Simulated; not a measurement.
The system is MgBr2.

```
CELL_PARAMETERS angstrom
3.81000 0.00000 0.00000
-1.90500 3.29956 0.00000
0.00000 0.00000 6.26000
ATOMIC_POSITIONS crystal
Br 0.66667 0.33333 0.75000
Br 0.33333 0.66667 0.25000
Mg 0.00000 0.00000 0.00000
```

Base run:

| Property | Result |
| --- | --- |
| Program | unnamed code |
| Functional | r2SCAN |
| Potentials or basis | built-in PAW |
| Cutoff | 500 eV |
| Density cutoff | 2000 eV |
| k mesh | 8 × 8 × 5 |
| Occupations | fermi-dirac, width 0.05 eV |
| Spin | no spin polarisation |

Its results: band gap on the k mesh 5.11 eV, direct; pressure -0.3 GPa; largest force 0.437 eV/Å.

Q: After a change of settings the same cell gave: band gap on the k mesh 3.93 eV, direct; pressure -2.6 GPa; largest force 0.493 eV/Å. Which change was it?
A. functional from r2SCAN to PBEsol; cutoff from 500 eV to 420 eV; density cutoff from 2000 eV to 1680 eV
B. k mesh from 8 × 8 × 5 to 12 × 12 × 4; occupations from fermi-dirac, width 0.05 eV to fixed; potential files from those of the base run to others of the same set
C. functional from r2SCAN to LDA; cutoff from 500 eV to 420 eV; density cutoff from 2000 eV to 1680 eV; occupations from fermi-dirac, width 0.05 eV to gaussian, width 0.05 eV

A: C.

Caveats: the cell's inner coordinates are idealised or old, which leaves forces on the atoms; the PAW data sets come from PBE, with cores solved anew for the run's functional, which leaves a small shift of forces and pressure; odd divisions of the mesh miss points on the zone boundary, where band edges often lie, so the gap on the mesh can be too wide (some runs).

Not every run made on this cell is shown here.

Wall time of the runs with 3 atoms in the input: LDA single point, 1.5 s on 2 threads; r2SCAN band structure (2 runs), 4.2 to 9.8 s each on 1 to 2 threads; PBEsol band structure, 11 s on one thread. They ran on various AMD EPYC, Arm Neoverse and Intel Xeon processors. Launch command of the longest: `dft run input.yaml --threads 1 --pin off --max-ram 3584MiB --backend cpu --events-out ev --progress --plain --runs-dir out`. Each time covers all that its run computed. The hosts were shared, and the program was a development build.
